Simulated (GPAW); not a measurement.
## TaW: relaxation of cell and atoms with PBEsol+D3(BJ)+ATM

Crystal: TaW.

```
W Ta
1.0
     1.61413   -2.30703    0.00000
     1.61413    2.30703    0.00000
     0.00000    0.00000    4.52140
W Ta
1 1
Cartesian
  1.6141 0.0000 2.2607
  0.0000 0.0000 0.0000
```

The cell comes from a database or a generator and needn't be the stable form of this composition.

```yaml
Program: GPAW 26.7.0
Task: relaxation of cell and atoms
Functional: PBEsol
Dispersion: D3(BJ)+ATM
Potentials_or_basis: PAW data sets generated in the run's folder for this functional
Cutoff: 600 eV
Basis: pw
k_mesh: 7 × 7 × 5
Occupations: fermi-dirac, width 0.05 eV
Spin: no spin polarisation
Maxiter: 150
Optimizer: BFGS
Fmax: 0.02 eV/Å
Max_steps: 60
Convergence: density=1e-05 forces=0.0001
```

The relaxed volume is 16.17 Å³/atom and the relaxed cell is a = 2.767 Å, b = 2.767 Å, c = 4.496 Å, α = 90.00°, β = 90.00°, γ = 110.02°. The space group after relaxing (to 0.05 Å) is Cmmm (No. 65), the energy gained by relaxing is 23.1 meV/atom and the ionic steps are 5. The pressure after relaxing is -0.1 GPa, the band gap on the k mesh is none (metal or under the smearing width) and the dispersion energy per atom is -0.691 eV.

Stress tensor (GPa, compression positive):
```
-0.03  0.00  0.00
 0.00 -0.17  0.00
 0.00  0.00  0.00
```

Step by step:
| step | energy change (eV) | largest force (eV/Å) | pressure (GPa) | volume (Å³) |
| --- | --- | --- | --- | --- |
| 1 | 0.0000 | 0.0000 | -10.42 | 33.67 |
| 2 | -0.0367 | 0.0000 | -4.59 | 32.89 |
| 3 | -0.0451 | 0.0000 | 0.21 | 32.31 |
| 4 | -0.0453 | 0.0000 | 0.10 | 32.32 |
| 5 | -0.0461 | 0.0000 | -0.07 | 32.33 |

Final structure:
```yaml
crystal:
  lattice:
    - [1.58643, -2.26645, 0.00000]
    - [1.58643, 2.26645, 0.00000]
    - [0.00000, 0.00000, 4.49581]
  atoms:
    - { symbol: W, position: [0.50000, 0.50000, 0.50000] }
    - { symbol: Ta, position: [0.00000, 0.00000, 0.00000] }
```

Levels at points of the mesh, in eV from the Fermi level:
```csv
k point,band 11,band 12,band 13,band 14,band 15,band 16,band 17,band 18
"(0.00, 0.00, 0.00)",-2.36,0.00,0.01,0.30,1.78,2.87,3.18,4.12
```

It took 58 s on 1 thread of Intel(R) Xeon(R) 6975P-C (Granite Rapids), with other jobs on the host, peak memory 0.26 GiB.

Caveat: the real-space grid changes only in steps as the cell moves; pairwise dispersion overbinds metals, which lowers pressure and volume. The run has no spin-orbit coupling, so splittings on Ta, W are missing.
